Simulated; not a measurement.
**What DFT gives for RbBe$_{2}$F$_{5}$**

```xyz
8
Lattice="3.9787 2.3491 0.0000 4.0156 -2.3491 0.0000 0.1070 -0.0345 -6.1299" Properties=species:S:1:pos:R:3 pbc="T T T"
F     2.5714    0.0119   -1.2260
F     6.0526   -0.7963   -2.9117
Be    5.2574    0.1912   -3.5982
F     5.4207   -0.0566   -5.0572
F     1.6620   -0.7983   -3.2672
Be    2.5231    0.2198   -2.6788
F     3.8542   -0.0418   -3.2488
Rb    0.0000    0.0000    0.0000
```

Level: r2SCAN, no spin polarisation; 500 eV; 5×5×3 (shifted by 0.5, 0.5, 0 steps) mesh; fermi-dirac occupations (width 0.0211 eV); the program, fixed geometry.

**Question.** Which element gives electrons and which takes them?

**Answer.** Bader charges in e: Rb +0.93, Be +1.77, F -0.90. In the mean Be gives up most and F takes most.

**Question.** Where is the largest force?

**Answer.** The largest is on Be3: 1.88 eV/Å, components (-0.20, -0.29, -1.84). It makes 115° with the line to a nearest neighbour, F2 at 1.44 Å.

**Question.** Is it stable against the elements?

**Answer.** -3.31 eV an atom against the elements' usual phases (free molecules for gases, crystals otherwise, with no correction for O₂ or N₂), so it is bound against them; other compounds may still compete. Relaxing would lower it.

**Question.** What is the band gap?

**Answer.** The gap on the k mesh is 7.71 eV; the mesh may miss the band edges, so the true gap of this level can be smaller.

**Question.** What is the character of the valence top and the conduction bottom?

**Answer.** Within 0.7 eV of the edges, the states project mainly on F p (98 %) below the gap and on Rb s (62 %), Be s (14 %) and F s (13 %) above it.

Origin: a database entry at a rescaled volume. Caveats: an odd or shifted mesh can miss the band edges, so this level's true gap may be smaller; atoms or cell far from equilibrium.

The run behind this (8 atoms in its input) took 1.8 min (wall time) on one thread (processor not recorded). The program was a development build.
